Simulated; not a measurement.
# Cu2O with phosphorus replacing O: gradients before and after relaxing the atoms

Start: a supercell of Cu2O (cuprite type, Pn-3m) built from a COD entry (the entry's cell lengths or inner coordinates differ somewhat from later room-temperature determinations), with all atoms left at the host's positions.

Space group I-43m (No. 217); a = 8.5200 Å.

```csv
site,Wyckoff,site symmetry,x,y,z
Cu1,8c,.3m,0.1250,0.1250,0.1250
Cu2,24g,..m,0.1250,0.1250,0.6250
P,2a,-43m,0.0000,0.0000,0.0000
O18,6b,-42.m,0.0000,0.0000,0.5000
O21,8c,.3m,0.2500,0.2500,0.2500
```

One atom of each set is listed; the run and its k-mesh use a cell of 24 atoms with edges of 7.38, 7.38, 7.38 Å.

The numbers come from a DFT calculation (PBE, plane waves and PAW, scalar-relativistic, collinear spin, 420 eV cutoff, Γ-centred 3×3×3 k-points, Fermi–Dirac smearing 0.01 eV). Start moments as typed (μB): 1 on each P, none on the rest.

The largest force at the start is 5.7 eV/Å. Relaxing the ions at fixed cell moves them by 0.248 Å at most (atom 1, Cu) and 0.167 Å rms.

```tsv
site	moved (Å)	first shell before	first shell after	V_zz before (10²¹ V/m²)	η before
Cu1	0.248	1 P at 1.84 Å, 1 O at 1.84 Å, angle 180°	1 O at 1.84 Å, 1 P at 2.09 Å, angle 180°	-9.59	0.00
Cu2	0.127	2 O at 1.84 Å, angle 180°	2 O at 1.81 Å, angle 179°	-5.48	0.29
P	0.000	4 Cu at 1.84 Å	4 Cu at 2.09 Å	0.00	–
O18	0.000	4 Cu at 1.84 Å	4 Cu at 1.81 Å	-0.41	0.00
O21	0.239	4 Cu at 1.84 Å	4 Cu at 1.81–1.84 Å	-2.97	0.00
```

Task: How do the gradients change?

Result: 

```
site  V_zz after  η after  change of V_zz
 Cu1       -8.28     0.00           +1.31
 Cu2       -6.29     0.30           -0.81
   P        0.00        –            0.00
 O18        1.37     0.00           +1.78
 O21       -2.99     0.00           -0.02
```

The largest change of V_zz is on O18, from -0.41 to 1.37. In per cent, |V_zz| changes by -14 to +15 on Cu, 0 on O (all sites that start above 2). V_zz changes sign on O18 (same axis).

The defect repeats with the cell of 24 atoms, so it feels its images: sites between two images don't show the values beside a lone defect, and zeros or small values of η there can come from the images' arrangement. Cu carries a gradient in the pure host already, so the values there aren't the defect's effect alone. The defect cell has no gap above 0.1 eV on its mesh, so the values can hang on the smearing and the k-mesh. Semilocal functionals underestimate gradients at Cu(I) with two or three neighbours, in Cu₂O by a fifth to nearly a half. The start moments die out, and the run ends without spin.
Before: The cell keeps the host's lattice, where the PBE pressure is 13 GPa. The neighbours have not yet relaxed around the defect (largest force 5.7 eV/Å), so the values at and beside it are those of a strained start, not of the defect in a real crystal.
After: The relaxation keeps the site symmetry -43m of the start, so the impurity can't leave its site; a distortion that would localise the partly filled state isn't explored. The cell keeps the host's lattice, where the PBE pressure is 10 GPa.

Cost: of two timed runs behind this (inputs of 24 atoms), the shorter took 22 s of wall time and the longer 62 s, on 4 threads of Intel Xeon at 2.8 GHz (Skylake/Cascade Lake). Launch command: `dft run input.yaml --threads 4 --pin off --max-ram 8192MiB --backend cpu --events-out ev --progress --plain --runs-dir out`. The machines were shared, so the times are rough. The program was a development build.
